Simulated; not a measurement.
Runs of the program on LiHPd. It takes space group P4/mmm (No. 123, tetragonal). Conventional cell: a = 2.779 Å, b = 2.779 Å, c = 3.904 Å, α = 90.00°, β = 90.00°, γ = 90.00°. Around Pd (site symmetry 4/mmm) lie 4 H at 1.97 Å. Li (site symmetry 4/mmm) has 2 H at 1.95 Å as nearest neighbours. H (site symmetry 4/mmm) has 2 Li at 1.95 Å and 4 Pd at 1.97 Å as nearest neighbours. The cell comes from a database or a generator and needn't be the stable form of this composition.

```csv
level,gap on the mesh (eV),pressure (GPa),relaxed volume (Å³/atom)
r2SCAN+D3(BJ)-ATM,none,0.0,(a)
r2SCAN+D3(BJ),none,0.0,9.78
r2SCAN,none,0.0,(b)
r2SCAN+D4,none,0.0,9.95
r2SCAN+rVV10,none,0.0,9.97
```

Alike in all rows: task relaxation of cell and atoms; potentials or basis built-in PAW; no spin polarisation; cell relaxed; k mesh 10 × 10 × 7; cutoff (eV) 500; smearing fermi-dirac 0.05 eV.

Problem. Estimate the missing entries.

Solution. (a) 9.91; (b) 10.11.

Caveats: the plane-wave basis is chosen anew once the cell has moved, so the energies of steps on either side of that aren't comparable; the PAW data sets come from PBE, with cores solved anew for the run's functional, which leaves a small shift of forces and pressure; pairwise dispersion overbinds metals, which lowers pressure and volume (some runs); the dispersion damping was fitted for another functional or another form of the correction (some runs).

A k mesh can miss the band edges, and the runs leave out spin-orbit coupling on Pd.

A gap of «none» marks a metal or a gap under the smearing width.

Timing: 5 timed runs behind this (inputs of 3 atoms) took 13 to 18 s of wall time each (median 14 s), on 2 threads of Arm Neoverse V2. Of these: r2SCAN+D4 cell relaxation, 13 s; r2SCAN cell relaxation, 14 s; r2SCAN+D3(BJ) cell relaxation, 14 s. Launch command: `dft run input.yaml --threads 2 --pin off --max-ram 5632MiB --backend cpu --events-out ev --progress --plain --runs-dir out`. Each time covers all that its run computed. The hosts were shared, so the times are rough. The program was a development build.
